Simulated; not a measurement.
## How far is PAW off for HgI?

```yaml
crystal:
  lattice:
    - [-2.46000, 2.46000, 5.80500]
    - [2.46000, -2.46000, 5.80500]
    - [2.46000, 2.46000, -5.80500]
  atoms:
    - { symbol: Hg, position: [0.11600, 0.11600, 0.00000] }
    - { symbol: Hg, position: [0.88400, 0.88400, 0.00000] }
    - { symbol: I, position: [0.34700, 0.34700, 0.00000] }
    - { symbol: I, position: [0.65300, 0.65300, 0.00000] }
```

Atom numbers follow the list: Hg1, Hg2, I3, I4.

The cell is COD entry 1011078, as deposited and not checked against the literature; nothing was relaxed. It is an old determination, and later ones may differ.

No spin–orbit coupling, which matters for the heavy atoms here.

Methods: DFT, PBE, PAW with the program's default frozen-core files, scalar-relativistic; DFT, PBE, all-electron LAPW, scalar-relativistic.

For PAW: a Γ-centred 5×5×7 k mesh, Fermi–Dirac smearing of 0.02 eV, cutoff 420 eV, no spin polarisation; this mesh doesn't keep the crystal's whole symmetry, which leaves small spurious terms. LAPW targets a basis error of 0.5 meV/atom. The runs share mesh, smearing and spin set-up. Plane-wave (PAW) pressures include the program's estimate of the Pulay term.

Stress and pressure are positive in compression.

Levels count from the top of the valence band.

PAW results:

```tsv
quantity	PAW
pressure (GPa)	2.56
stress xx (GPa)	1.85
stress zz (GPa)	4.00
force on Hg1, z (eV/Å)	-0.951
force on I3, z (eV/Å)	0.573
band gap (eV)	1.532
highest filled level at P (eV)	-0.491
lowest empty level at P (eV)	1.617
highest filled level at X (eV)	-0.908
lowest empty level at X (eV)	2.934
highest filled level at M (eV)	-0.532
lowest empty level at M (eV)	2.500
```

(1) What does all-electron LAPW give for the same quantities?

## Answers

(1) 
```
                      quantity    LAPW
                pressure (GPa)    2.57
               stress xx (GPa)    1.85
               stress zz (GPa)    3.99
        force on Hg1, z (eV/Å)  -0.952
         force on I3, z (eV/Å)   0.573
                 band gap (eV)   1.536
highest filled level at P (eV)  -0.486
  lowest empty level at P (eV)   1.620
highest filled level at X (eV)  -0.909
  lowest empty level at X (eV)   2.939
highest filled level at M (eV)  -0.533
  lowest empty level at M (eV)   2.503
```

Run times: of two timed runs behind this (inputs of 4 atoms), the shorter took 2.8 min of wall time and the longer 6.2 min, on one thread (processor not recorded). The program was a development build.
